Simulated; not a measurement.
Debugging a comparison of enthalpies under pressure of two structures of Au (unnamed code through its Python package).

`run_transition.py`:
```python
import dft as az
import numpy as np

FUNCTIONAL = "r2scan"
CUTOFF_EV = 650
K_SPACING = 0.3
FILLING = "marzari"

PHASES = {
    "Fm-3m": (
        [[0.0, 2.035, 2.035], [2.035, 0.0, 2.035], [2.035, 2.035, 0.0]],
        [
            ("Au", [0.0, 0.0, 0.0]),
        ],
    ),
    "Im-3m": (
        [[-1.657269, 1.657269, 1.657269], [1.657269, -1.657269, 1.657269], [1.657269, 1.657269, -1.657269]],
        [
            ("Au", [0.0, 0.0, 0.0]),
        ],
    ),
}


def build(vectors, sites):
    crystal = az.Crystal(lattice=az.Lattice.of(vectors))
    for symbol, position in sites:
        crystal = crystal.atom(symbol, position)
    return crystal


def solve(name, crystal, pressure=0.0):
    calc = (
        crystal.calculation()
        .functional(FUNCTIONAL)
        .basis(CUTOFF_EV)
        .kpoints(spacing=K_SPACING)
        .occupations(FILLING)
    )
    calc = calc.relax(force_tolerance=0.03, max_steps=30, cell=True, pressure=pressure)
    return calc.run()


def volume_per_atom(outcome):
    return abs(np.linalg.det(outcome.lattice.cell_ang)) / len(outcome.lattice.sites)

phases = {name: build(*cell) for name, cell in PHASES.items()}

pressures = [0, 20, 40, 60]
enthalpy, volume = {name: [] for name in phases}, {name: [] for name in phases}
for p in pressures:
    for name, crystal in phases.items():
        o = solve(name, crystal, pressure=p)
        volume[name].append(volume_per_atom(o))
        enthalpy[name].append(o.report["energy_sigma0_ev"] / len(o.lattice.sites) + p * volume[name][-1] / 160.21766)
gap = np.array(enthalpy["Im-3m"]) - np.array(enthalpy["Fm-3m"])
rows = [(p, va, vb, 1000 * d) for p, va, vb, d in zip(pressures, volume["Fm-3m"], volume["Im-3m"], gap)]
print("| P (GPa) | V Fm-3m (A^3/atom) | V Im-3m (A^3/atom) | H(Im-3m) - H(Fm-3m) (meV/atom) |")
print("| --- | --- | --- | --- |")
for row in rows:
    print(f"| {row[0]:d} | {row[1]:.3f} | {row[2]:.3f} | {row[3]:+.1f} |")
crossings = [p0 - g0 * (p1 - p0) / (g1 - g0) for p0, p1, g0, g1 in zip(pressures, pressures[1:], gap, gap[1:]) if g0 * g1 < 0]
print("crossing near", [round(float(p), 1) for p in crossings], "GPa") if crossings else print("no crossing in this range")
```

`python run_transition.py` gives:
```text
Traceback (most recent call last):
  File "run_transition.py", line 53, in <module>
    o = solve(name, crystal, pressure=p)
  File "run_transition.py", line 38, in solve
    .occupations(FILLING)
     ~~~~~~~~~~~^^^^^^^^^
  ...
dft.errors.InputError: .occupations('marzari'): not one of fermi_dirac, gaussian, methfessel_paxton, cold, fixed, tetrahedron, tetrahedron_uncorrected, explicit  [scf.occupations.method]
```
(Library frames cut from the traceback.)

What is wrong, and how is it mended?

The fault: the smearing's name isn't one that the program knows. Mended:

```diff
--- before
+++ after
@@ -6,3 +6,4 @@
 K_SPACING = 0.3
-FILLING = "marzari"
+FILLING = "fermi_dirac"
+SMEARING_WIDTH = 0.1
 
@@ -37,3 +38,3 @@
         .kpoints(spacing=K_SPACING)
-        .occupations(FILLING)
+        .occupations(FILLING, width=SMEARING_WIDTH)
     )
```

After the fix:

```console
$ python run_transition.py
| P (GPa) | V Fm-3m (A^3/atom) | V Im-3m (A^3/atom) | H(Im-3m) - H(Fm-3m) (meV/atom) |
| --- | --- | --- | --- |
| 0 | 17.519 | 17.670 | +46.1 |
| 20 | 15.902 | 15.987 | +60.9 |
| 40 | 14.910 | 14.968 | +69.0 |
| 60 | 14.194 | 14.236 | +74.4 |
no crossing in this range
```

Caveats:
- At a fixed pressure a relaxation lowers the enthalpy F + PV, while F alone can rise.
- For the metals among these phases the mesh is modest: differences between phases can be off by up to 40 meV an atom.
- Of the deposited cell: the entry's cell lengths or inner coordinates differ somewhat from later room-temperature determinations.
- Spin-orbit coupling, which matters for elements this heavy, is left out.
- The cells come from databases of deposited and of computed structures, and not all need be stable phases.
- Only these two structures are compared, at zero temperature and with their symmetry kept; either may be hypothetical, and another phase may be lower than both. Differences under about 40 meV an atom lie within the error of mesh and functional.
- The whole script took 66 s on 1 thread of Arm Neoverse V1, on a shared host, peak memory 0.43 GiB.

(Lines on the test bed's own set-up are left out of the output.)
